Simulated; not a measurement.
Method: DFT PBE, scalar-relativistic, plane waves, PAW. All cells share a 420 eV cutoff and Γ-centred k meshes spaced at most about 0.3 Å⁻¹ (about 0.25 or finer for metals, 2π included). No spin polarisation.

All energies are static (0 K, no zero-point motion).

**Question.** Which of these relaxed structures of Cu3Pt is the lowest in energy?
A.

```cif
data_structure
_symmetry_space_group_name_H-M 'Pm-3n'
_symmetry_Int_Tables_number 223
_cell_length_a 4.7369
_cell_length_b 4.7369
_cell_length_c 4.7369
_cell_angle_alpha 90.000
_cell_angle_beta 90.000
_cell_angle_gamma 90.000
_cell_volume 106.29
loop_
_atom_site_label
_atom_site_type_symbol
_atom_site_symmetry_multiplicity
_atom_site_Wyckoff_symbol
_atom_site_fract_x
_atom_site_fract_y
_atom_site_fract_z
_atom_site_occupancy
Cu1 Cu 6 c 0.00000 0.50000 0.25000 1
Pt1 Pt 2 a 0.00000 0.00000 0.00000 1
```

B.

```cif
data_structure
_symmetry_space_group_name_H-M 'P6_3/mmc'
_symmetry_Int_Tables_number 194
_cell_length_a 5.2791
_cell_length_b 5.2791
_cell_length_c 4.2950
_cell_angle_alpha 90.000
_cell_angle_beta 90.000
_cell_angle_gamma 120.000
_cell_volume 103.66
loop_
_atom_site_label
_atom_site_type_symbol
_atom_site_symmetry_multiplicity
_atom_site_Wyckoff_symbol
_atom_site_fract_x
_atom_site_fract_y
_atom_site_fract_z
_atom_site_occupancy
Cu1 Cu 6 h 0.83583 0.67166 0.25000 1
Pt1 Pt 2 c 0.33333 0.66667 0.25000 1
```

**Answer.** B. The other, A, lies 88 meV/atom higher. Forms: B Ni3Sn (D0_19) type, P6_3/mmc; A A15 type, Pm-3n. Counting all near atoms (those within 1.25 times the shortest distance at each site; a plus sign parts nearer from farther groups): B has Cu 12, Pt 12; A has Cu 2+12, Pt 12. Both come from invented guesses. The lowest form computed isn't among them: it has the Cu3Au (L1_2) type, space group Pm-3m (No. 221), 12.9 Å³/atom, is reached from a cell as deposited in COD and lies 22 meV/atom below the best shown.

Spin–orbit coupling, which can matter for Pt, is left out. Cells relaxed within their symmetry can be saddle points. Some structure types and database cells were kept out of the candidates from the start, so a known form may be missing.
